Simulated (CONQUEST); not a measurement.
Crystal: Nb3Au.

```
Au Nb
1.0
     5.21500    0.00000    0.00000
     0.00000    5.21500    0.00000
     0.00000    0.00000    5.21500
Au Nb
2 6
Direct
  0.50000 0.50000 0.50000
  0.00000 0.00000 0.00000
  0.25000 0.50000 0.00000
  0.75000 0.50000 0.00000
  0.00000 0.25000 0.50000
  0.50000 0.00000 0.25000
  0.00000 0.75000 0.50000
  0.50000 0.00000 0.75000
```

| Quantity | Value |
| --- | --- |
| Program | CONQUEST 1.3 |
| Task | single point |
| Functional | PBEsol |
| Potentials or basis | PseudoDojo NC PBEsol, DZP, grid cutoff 120 Ha |
| k mesh | 5 × 5 × 5 |
| Occupations | fermi-dirac, width 0.05 eV |
| Spin | no spin polarisation |

On this cell: pressure -2.7 GPa; largest force zero by symmetry; band gap on the k mesh none (metal or under the smearing width).

The same run follows on a disturbed copy (atoms moved at random, drawn with an rms of 0.05 Å):

```
CELL_PARAMETERS angstrom
5.21500 0.00000 0.00000
0.00000 5.21500 0.00000
0.00000 0.00000 5.21500
ATOMIC_POSITIONS crystal
Au 0.49394 0.50225 0.50535
Au 0.99379 0.00243 0.00215
Nb 0.24060 0.50504 0.99831
Nb 0.74278 0.49176 0.99266
Nb 0.01591 0.24737 0.49657
Nb 0.50261 0.00427 0.25924
Nb 0.00398 0.75484 0.50013
Nb 0.49584 0.99606 0.75224
```

Task: What does the disturbed cell give?

Result: The energy (extrapolated to zero smearing) moves by +9.5 meV/atom; pressure -2.3 GPa; largest force 0.669 eV/Å; band gap on the k mesh none (metal or under the smearing width).

Forces in eV/Å, atoms in the order of the input:
```
Au   0.557 -0.052 -0.366
Au   0.124 -0.155 -0.098
Nb   0.215  0.005  0.232
Nb   0.060  0.206  0.294
Nb  -0.518  0.373  0.185
Nb  -0.063 -0.113 -0.520
Nb  -0.414 -0.426 -0.046
Nb   0.037  0.165  0.325
```

Stress tensor (GPa, compression positive):
```
-2.61 -0.02  0.03
-0.02 -1.99  0.46
 0.03  0.46 -2.35
```

Caveats: the basis of atomic orbitals isn't converged, which shifts pressures, moduli and gaps.

Run times: of two timed runs behind this (PBEsol single point), the shorter took 3.5 min of wall time and the longer 5.6 min, on one thread of Intel Xeon 6975P-C (Granite Rapids). Launch command: `OMP_NUM_THREADS=1 Conquest`. The hosts were shared with other jobs, which can slow a run.
